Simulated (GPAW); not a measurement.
# MoW (Cmmm) in GPAW: a series of runs

Runs on MoW. Level: PBE. Tasks: Fermi surface.

All numbers are computed with GPAW 26.7.0; they aren't measurements. Logs are shortened: lines on timing, memory, paths and dates and some standing lists are left out, and cuts for length are marked. The log counts tension as positive stress, the text compression.

**1. The structure**

It takes space group Cmmm (No. 65, orthorhombic). The conventional cell has a = 3.159 Å, b = 4.469 Å, c = 4.487 Å, α = 90.00°, β = 90.00°, γ = 90.00°. W (site symmetry mmm) has 4 W at 2.74 Å and 4 Mo at 2.74 Å as nearest neighbours. Mo (site symmetry mmm) has 4 Mo at 2.74 Å and 4 W at 2.74 Å as nearest neighbours.

The cell comes from a database or a generator and needn't be the stable form of this composition.

**2. Fermi surface, PBE**

File run.py:

```python
import json
import numpy as np
from ase.dft.bandgap import bandgap
from ase.io import read, write
from ase.units import GPa
from gpaw import GPAW, PW

atoms = read('POSCAR')

calc = GPAW(mode=PW(510),
            xc='PBE',
            kpts={'size': (10, 10, 6), 'gamma': True},
            occupations={'name': 'fermi-dirac', 'width': 0.05},
            nbands=27,
            convergence={'density': 1e-05, 'energy': 1e-05},
            maxiter=150,
            txt='gpaw.txt')
atoms.calc = calc
energy = atoms.get_potential_energy()
forces = atoms.get_forces()
stress = atoms.get_stress()
calc.write('gs.gpw')
write('result.traj', atoms)
print(f'Energy: {energy:.6f} eV')
print('Forces (eV/A):')
print(forces.round(4))
print('Stress (GPa):', (stress / GPa).round(3))
print('Fermi level:', round(calc.get_fermi_level(), 4), 'eV')
print(f'Gap: {bandgap(calc)[0]:.4f} eV, direct: {bandgap(calc, direct=True)[0]:.4f} eV')

size = (16, 16, 10)
dense = calc.fixed_density(kpts={'size': size, 'gamma': True}, update_fermi_level=True,
                           convergence={'bands': 'CBM+2.0', 'eigenstates': 1e-7}, txt='dense.txt')
ef = dense.get_fermi_level()
index = np.round(dense.get_bz_k_points() * size).astype(int) % size
recip = 2 * np.pi * atoms.cell.reciprocal()
sheets = []
for s, e_kn in enumerate(dense.eigenvalues()):
    for n in range(e_kn.shape[1] - 2):
        if e_kn[:, n].min() < ef < e_kn[:, n].max():
            e = np.empty(size)
            e[tuple(index.T)] = e_kn[dense.get_bz_to_ibz_map(), n] - ef
            de = np.array([(np.roll(e, -1, c) - np.roll(e, 1, c)) * size[c] / 2 for c in range(3)])
            v = np.linalg.norm(np.einsum('vc,cxyz->vxyz', np.linalg.inv(recip), de), axis=0)
            w = np.exp(-(e / 0.1)**2) / (0.1 * np.pi**0.5)
            sheets.append({'spin': s, 'band': n, 'filled': (e < 0).mean(), 'dos': w.mean(), 'bottom': e.min(), 'top': e.max(),
                           'velocity': (w * v).sum() / w.sum() * 1.519267e5, 'slice': e[:, :, 0].round(3).tolist()})
            print(f'spin {s} band {n}: filled share {sheets[-1]["filled"]:.3f}, from {e.min():.3f} to {e.max():.3f} eV,',
                  f'{w.mean():.3f} states/eV, mean velocity {sheets[-1]["velocity"]:.3e} m/s')
print('Fermi level on the dense mesh:', round(ef, 4), 'eV,', len(sheets), 'sheets')
json.dump({'ef': ef, 'sheets': sheets}, open('fermi.json', 'w'))
```

File POSCAR:

```
MoW
1.0
    1.5792827000     -2.2342993900      0.0000000000
    1.5792827000      2.2342993900      0.0000000000
    0.0000000000      0.0000000000      4.4865940400
W Mo
1 1
Direct
    0.5000000000      0.5000000000      0.5000000000
    0.0000000000      0.0000000000      0.0000000000
```

Potentials or basis: GPAW PAW data sets (gpaw-data 1.2.1), pw.

Launch:

```
> OMP_NUM_THREADS=1 python run.py
```

gpaw.txt:

```text
__  _  _
 | _ |_)|_||  |
 |__||  | ||/\| - 26.7.0

Input parameters:
  mode=PW(ecut=510.0),
  convergence={'density': 1e-05, 'energy': 1e-05},
  kpts=MonkhorstPack(size=(10, 10, 6), gamma=True),
  maxiter=150,
  nbands=27,
  occupations=Occupations(name='fermi-dirac', width=0.05),
  xc=XC(name='PBE')

Diagonalizing LCAO Hamiltonian
Converting LCAO to pw mode

           W

       Mo

Atoms  # Å, Bohr magnetons
|   | symbol |        x |        y |        z |    initial magnetic moments |
|---|--------|----------|----------|----------|-----------------------------|
| 0 |      W | 1.579283 | 0.000000 | 2.243297 | ( 0.0000,  0.0000,  0.0000) |
| 1 |     Mo | 0.000000 | 0.000000 | 0.000000 | ( 0.0000,  0.0000,  0.0000) |

Unit cell  # Å
| periodic |        x |         y |        z |  lengths |     angles |
|----------|----------|-----------|----------|----------|------------|
|      yes | 1.579283 | -2.234299 | 0.000000 | 2.736097 |  90.000000 |
|      yes | 1.579283 |  2.234299 | 0.000000 | 2.736097 |  90.000000 |
|      yes | 0.000000 |  0.000000 | 4.486594 | 4.486594 | 109.491928 |

Number of symmetries: 8
Symmetry operations  # r_c * U_cc + t_c -> r_c
|   | kind |            matrix            |
|---|------|------------------------------|
| 0 |  E   |  1, 0, 0,  0, 1, 0,  0, 0, 1 |
| 1 |  σ   |  1, 0, 0,  0, 1, 0,  0, 0,-1 |
| 2 |  σ   |  0, 1, 0,  1, 0, 0,  0, 0, 1 |
| 3 |  C2  |  0, 1, 0,  1, 0, 0,  0, 0,-1 |
| 4 |  σ   |  0,-1, 0, -1, 0, 0,  0, 0, 1 |
| 5 |  C2  |  0,-1, 0, -1, 0, 0,  0, 0,-1 |
| 6 |  C2  | -1, 0, 0,  0,-1, 0,  0, 0, 1 |
| 7 |  i   | -1, 0, 0,  0,-1, 0,  0, 0,-1 |

BZ-sampling:
  Number of BZ points: 600
  Number of IBZ points: 124

  Monkhorst-Pack size: [10, 10, 6]
  Monkhorst-Pack shift: [0.05, 0.05, 0.08333333333333333]

K-points  # in reciprocal-cell coordinates
|     |                                coordinates |     weight |
|-----|--------------------------------------------|------------|
|   0 | (  0.00000000,   0.00000000,   0.00000000) | 0.00166667 |
|   1 | (  0.00000000,   0.00000000,   0.16666667) | 0.00333333 |
|   2 | (  0.00000000,   0.00000000,   0.33333333) | 0.00333333 |
|   3 | (  0.00000000,   0.00000000,   0.50000000) | 0.00166667 |
|   4 | (  0.10000000,  -0.10000000,   0.00000000) | 0.00333333 |
|   5 | (  0.10000000,  -0.10000000,   0.16666667) | 0.00666667 |
|   6 | (  0.10000000,  -0.10000000,   0.33333333) | 0.00666667 |
|   7 | (  0.10000000,  -0.10000000,   0.50000000) | 0.00333333 |
|   8 | (  0.10000000,   0.00000000,   0.00000000) | 0.00666667 |
|   9 | (  0.10000000,   0.00000000,   0.16666667) | 0.01333333 |
| ... |                                            |            |
| 123 | (  0.50000000,   0.50000000,   0.50000000) | 0.00166667 |

Plane wave coefficients: 843
Cutoff: 510.0 eV

Spin-components: 1 (collinear spins)
Bands:           27
Projectors:      12
Spin-degeneracy: 2
Datatype:        complex128

Parallelization:
  kpt:    1
  domain: 1
  band:   1

Density:
  Valence electrons: 28.0
  Components: 1
  Grid points: [15 15 24]
  Charge: 0.0  # |e|

Potential:
  Grid points: [15 15 24]

species:
  W:
    name:    Tungsten
    Z:       74.0
    valence: 14
    core:    60
    charge:  0.0  # [|e|]
    compensation charges:
      type: gauss
      rc: 0.40  # [Å]
      lmax: 2
    cutoffs:
      filter: 2.36  # [Å]
      core: 3.02  # [Å]
    projectors
    | kind |    occ | energy [eV] | rcut [Å] |
    |------|--------|-------------|----------|
    |   5s |  2.000 |     -78.830 |    1.344 |
    |   6s |  2.000 |      -5.697 |    1.344 |
    |   5p |  6.000 |     -43.233 |    1.355 |
    |   6p |  0.000 |      -1.367 |    1.355 |
    |   5d |  4.000 |      -4.494 |    1.228 |
    |    d |        |      22.717 |    1.228 |

    Using partial waves for W as LCAO basis

  Mo:
    name:    Molybdenum
    Z:       42.0
    valence: 14
    core:    28
    charge:  0.0  # [|e|]
    compensation charges:
      type: gauss
      rc: 0.38  # [Å]
      lmax: 2
    cutoffs:
      filter: 2.16  # [Å]
      core: 1.42  # [Å]
    projectors
    | kind |    occ | energy [eV] | rcut [Å] |
    |------|--------|-------------|----------|
    |   4s |  2.000 |     -64.307 |    1.238 |
    |   5s |  1.000 |      -4.084 |    1.238 |
    |   4p |  6.000 |     -38.491 |    1.296 |
    |   5p |  0.000 |      -1.044 |    1.296 |
    |   4d |  5.000 |      -3.754 |    1.296 |
    |    d |        |      23.458 |    1.296 |

    Using partial waves for Mo as LCAO basis

Reference energy: -548905.744287  # eV

eigensolver:
  PPCG
  Converge bands: occupied
  niter=2

density mixing:
  MSR1-Mixer
  Pratt-step length: 0.05
  Maximum mixing coefficient: 0.75
  Old densities: 10
  SVD Regularization: 0.005
  Good broyden scale: 1.0
  Trust region scale: 1.0
  Backstep threshold: 4.0
  History deletion threshold: 6.0
  Fourier metric: weight=20.0, sigma=0.015

occupation numbers:
  Fermi-Dirac:
    width: 0.0500  # eV

poisson solver:
  ecut: 4080.0  # eV

xc functional:
  name: PBE with 2 nearest neighbor stencil

convergence criteria:
- Maximum integral of absolute [dens]ity change: 1e-05 electrons / valence electron
- Maximum [total energy] change in last 3 cyles: 1e-05 eV / valence electron
- Maximum integral of absolute [eigenst]ate change: 4e-08 eV^2 / valence electron
maximum number of iterations: 150

SCF iterations
|iter     | |      energy | eigst |  dens |
|---------|-|-------------|-------|-------|
|iter:   1| |  -24.459086 | +0.17 |       |
|iter:   2| |  -23.915685 | -2.30 | -1.05 |
|iter:   3| |  -22.973074 | -1.77 | -1.11 |
|iter:   4| |  -22.820579 | -2.12 | -1.45 |
|iter:   5| |  -22.823744 | -3.91 | -2.03 |
|iter:   6| |  -22.825227 | -4.24 | -2.32 |
|iter:   7| |  -22.825141 | -5.62 | -3.19 |
|iter:   8| |  -22.825142c| -6.90 | -3.72 |
|iter:   9| |  -22.825142c| -7.97c| -4.34 |
|iter:  10| |  -22.825142c| -8.26c| -4.98 |
|iter:  11| |  -22.825142c| -9.03c| -5.67c|

Converged in 11 steps
Energy contributions relative to reference atoms: (reference = -548905.744287)

Energy contributions:
  Kinetic:          -5.977389
  Coulomb:          -1.360531
  Zero:             -0.260130
  External:          0.000000
  Xc:              -15.221354
  Entropy:          -0.011476
  Spinorbit:         0.000000
  ----------------------------
  Free energy:     -22.830880
  Extrapolated:    -22.825142

dipole moment: (-11.819483, -0.000000, -16.789022)  # |e|*Ang

Fermi level: 14.018
Eigenvalues  # (at kpt = [0.000, 0.000, 0.000])
| band index |      eig [eV] | occ [0-2] |
|------------|---------------|-----------|
|          0 |       -59.926 |     2.000 |
|        ... |               |           |
|          6 |       -20.906 |     2.000 |
|          7 |       -20.732 |     2.000 |
|          8 |         5.442 |     2.000 |
|          9 |         8.421 |     2.000 |
|         10 |        10.558 |     2.000 |
|         11 |        12.667 |     2.000 |
[... 8 lines left out ...]
|         20 |        25.228 |     0.000 |
|         21 |        25.880 |     0.000 |
|        ... |               |           |
|         26 |        36.732 |     0.000 |

No gap
No difference between direct/indirect transitions

Forces  # eV/Ang
|       x |       y |       z |
|---------|---------|---------|
| 0.00000 | 0.00000 | 0.00000 |  # W    0
| 0.00000 | 0.00000 | 0.00000 |  # Mo   1

Stress tensor  # eV/Ang^3
|         x |         y |         z |
|-----------|-----------|-----------|
| -0.019240 |  0.000000 |  0.000000 |
|  0.000000 | -0.013659 |  0.000000 |
|  0.000000 |  0.000000 | -0.007542 |

# Writing to gs.gpw (mode='')
```

Wall time 2.3 min (1 thread of Arm Neoverse V1, shared host); peak memory 0.46 GiB.

What came out:

```yaml
Free_energy: -22.8309 eV
Pressure: 2.2 GPa
Band_gap_on_the_k_mesh: none (metal or under the smearing width)
```

Levels at points of the mesh, in eV from the Fermi level:
```
           k point  band 11  band 12  band 13  band 14  band 15  band 16  band 17  band 18
(0.00, 0.00, 0.00)    -3.46    -1.35    -1.35    -1.28     1.04     1.53     1.69     2.19
(0.00, 0.00, 0.50)    -2.53    -2.53    -1.83    -1.69     0.91     0.99     1.63     1.66
(0.50, 0.00, 0.00)    -3.15    -3.09    -2.08    -1.90     1.15     1.90     2.31     3.15
(0.50, 0.00, 0.50)    -3.50    -3.44     0.91     1.27     1.55     1.89     2.56     2.97
(0.50, 0.50, 0.00)    -5.51    -3.43     1.09     1.77     2.56     4.06     4.41     4.44
(0.50, 0.50, 0.50)    -3.53    -3.49    -0.91    -0.56     0.12     0.27     4.16     5.67
```

Caveat: the cutoff is short for stress and forces, so pressures can be off by a GPa or more. The run has no spin-orbit coupling, so splittings on W are missing.

**3. Fermi surface, PBE**

This run uses another cell than the first one, of 15.04 Å³/atom, 0.950 times its volume.

run.py is that of step 2.

File POSCAR:

```
MoW
1.0
    1.5525100245     -2.1964225916      0.0000000000
    1.5525100245      2.1964225916      0.0000000000
    0.0000000000      0.0000000000      4.4105353798
W Mo
1 1
Direct
    0.5000000000      0.5000000000      0.5000000000
    0.0000000000      0.0000000000      0.0000000000
```

Potentials or basis: GPAW PAW data sets (gpaw-data 1.2.1), pw.

Launch:

```
> OMP_NUM_THREADS=1 python run.py
```

gpaw.txt:

```text
__  _  _
 | _ |_)|_||  |
 |__||  | ||/\| - 26.7.0

Input parameters:
  mode=PW(ecut=510.0),
  convergence={'density': 1e-05, 'energy': 1e-05},
  kpts=MonkhorstPack(size=(10, 10, 6), gamma=True),
  maxiter=150,
  nbands=27,
  occupations=Occupations(name='fermi-dirac', width=0.05),
  xc=XC(name='PBE')

Diagonalizing LCAO Hamiltonian
Converting LCAO to pw mode

           W

       Mo

Atoms  # Å, Bohr magnetons
|   | symbol |        x |        y |        z |    initial magnetic moments |
|---|--------|----------|----------|----------|-----------------------------|
| 0 |      W | 1.552510 | 0.000000 | 2.205268 | ( 0.0000,  0.0000,  0.0000) |
| 1 |     Mo | 0.000000 | 0.000000 | 0.000000 | ( 0.0000,  0.0000,  0.0000) |

Unit cell  # Å
| periodic |        x |         y |        z |  lengths |     angles |
|----------|----------|-----------|----------|----------|------------|
|      yes | 1.552510 | -2.196423 | 0.000000 | 2.689714 |  90.000000 |
|      yes | 1.552510 |  2.196423 | 0.000000 | 2.689714 |  90.000000 |
[... 163 lines left out ...]

Energy contributions:
  Kinetic:           6.908781
  Coulomb:         -11.979952
  Zero:             -0.277271
  External:          0.000000
  Xc:              -17.370702
  Entropy:          -0.011096
  Spinorbit:         0.000000
  ----------------------------
  Free energy:     -22.730240
  Extrapolated:    -22.724692

dipole moment: (-11.609384, -0.000000, -16.490586)  # |e|*Ang

Fermi level: 14.933
Eigenvalues  # (at kpt = [0.000, 0.000, 0.000])
| band index |      eig [eV] | occ [0-2] |
|------------|---------------|-----------|
|          0 |       -58.948 |     2.000 |
|        ... |               |           |
|          6 |       -19.916 |     2.000 |
|          7 |       -19.714 |     2.000 |
|          8 |         6.110 |     2.000 |
|          9 |         9.017 |     2.000 |
|         10 |        11.213 |     2.000 |
|         11 |        13.475 |     2.000 |
[... 8 lines left out ...]
|         20 |        26.921 |     0.000 |
|         21 |        26.959 |     0.000 |
|        ... |               |           |
|         26 |        38.124 |     0.000 |

No gap
No difference between direct/indirect transitions

Forces  # eV/Ang
|       x |       y |       z |
|---------|---------|---------|
| 0.00000 | 0.00000 | 0.00000 |  # W    0
| 0.00000 | 0.00000 | 0.00000 |  # Mo   1

Stress tensor  # eV/Ang^3
|         x |         y |         z |
|-----------|-----------|-----------|
| -0.121920 |  0.000000 |  0.000000 |
|  0.000000 | -0.117327 |  0.000000 |
|  0.000000 |  0.000000 | -0.109705 |

# Writing to gs.gpw (mode='')
```

stdout:

```text
Energy: -22.724692 eV
Forces (eV/A):
[[0. 0. 0.]
 [0. 0. 0.]]
Stress (GPa): [-19.534 -18.798 -17.577   0.      0.      0.   ]
Fermi level: 14.9334 eV
Gap: 0.0000 eV, direct: 0.0000 eV
spin 0 band 12: filled share 0.971, from -3.367 to 1.330 eV, 0.053 states/eV, mean velocity 9.975e+05 m/s
spin 0 band 13: filled share 0.860, from -3.087 to 2.130 eV, 0.111 states/eV, mean velocity 1.017e+06 m/s
spin 0 band 14: filled share 0.145, from -1.159 to 3.547 eV, 0.220 states/eV, mean velocity 6.719e+05 m/s
spin 0 band 15: filled share 0.022, from -0.579 to 4.427 eV, 0.094 states/eV, mean velocity 4.431e+05 m/s
Fermi level on the dense mesh: 14.8816 eV, 4 sheets
```

Run time: 2.2 min. Hardware: 1 thread of Arm Neoverse V1, shared host; peak memory 0.45 GiB.

What came out:

- Free energy: -22.7302 eV
- Pressure: 18.6 GPa
- Band gap on the k mesh: none (metal or under the smearing width)

Caveat: the cutoff is short for stress and forces, so pressures can be off by a GPa or more. The run has no spin-orbit coupling, so splittings on W are missing.
